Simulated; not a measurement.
**Two runs on LaB2Rh2C**

The cell is the one relaxed in the Materials Project (mp-6794), not relaxed further here; entries there can be hypothetical.

First run: DFT, PBE, PAW with the program's default frozen-core files, scalar-relativistic.

Command: `dft run input.yaml --threads 2 --pin off --max-ram 6144MiB --backend cpu --events-out ev --progress --plain --runs-dir out` The run took about 57 s on 2 threads of a shared machine.

```yaml
crystal:
  lattice:
    - [-1.952237, 1.952237, 5.179878]
    - [1.952237, -1.952237, 5.179878]
    - [1.952237, 1.952237, -5.179878]
  atoms:
    - { symbol: La, position: [0.0, 0.0, 0.0] }
    - { symbol: B, position: [0.355029, 0.355029, 0.0] }
    - { symbol: B, position: [0.644971, 0.644971, 0.0] }
    - { symbol: Rh, position: [0.25, 0.75, 0.5] }
    - { symbol: Rh, position: [0.75, 0.25, 0.5] }
    - { symbol: C, position: [0.5, 0.5, 0.0] }
kpoints:
  mp_grid: { grid: [10, 10, 10] }
  band_path:
    path:
      - [0.0, 0.0, 0.0]
      - [0.0, 0.0, 0.5]
      - [0.25, 0.25, 0.25]
      - [0.0, 0.5, 0.0]
      - [0.0, 0.0, 0.0]
      - [0.5, 0.5, -0.5]
      - [0.2855112554, 0.7144887446, -0.2855112554]
      - [-0.2855112554, 0.2855112554, 0.2855112554]
      - [0.0, 0.0, 0.0]
    npoints: 14
scf:
  occupations: { method: fermi_dirac, width: 0.05 }
hamiltonian:
  xc: pbe
  pseudopotentials: { kind: paw }
output:
  forces: true
  stress: true
  eigenvalues: true
  efg: { contact_densities: true }
  populations: true
  bader: true
  dos: { projected: true, de: 0.2, e_range: [-14, 8] }
  write_density: true
  write_potential: true
  elf: true
  volumetric_format: npy
```

Result: converged; pressure -1.02 GPa; largest force 0.093 eV/Å; 6 SCF iterations.

Spin polarisation is left out, and whether a magnetic state lies lower isn't shown here.

No spin–orbit coupling, which matters for the heavy atoms here.

A second input differs as follows:

```diff
@@ -27,4 +27,5 @@
 scf:
   occupations: { method: fermi_dirac, width: 0.05 }
+  max_iter: 50
 hamiltonian:
   xc: pbe
@@ -36,9 +37,6 @@
   efg: { contact_densities: true }
   populations: true
-  bader: true
-  dos: { projected: true, de: 0.2, e_range: [-14, 8] }
-  write_density: true
-  write_potential: true
-  elf: true
-  volumetric_format: npy
+magnetization:
+  spin_polarized: true
+  initial_magnetization: 15
```

Does the change harm the result?

Not here: the run converged; energy at zero smearing 0.0 meV/atom from the first run; pressure -1.02 GPa; largest force 0.093 eV/Å; moment 0.00 μB; 12 SCF iterations, so the odd setting did no harm in this case.
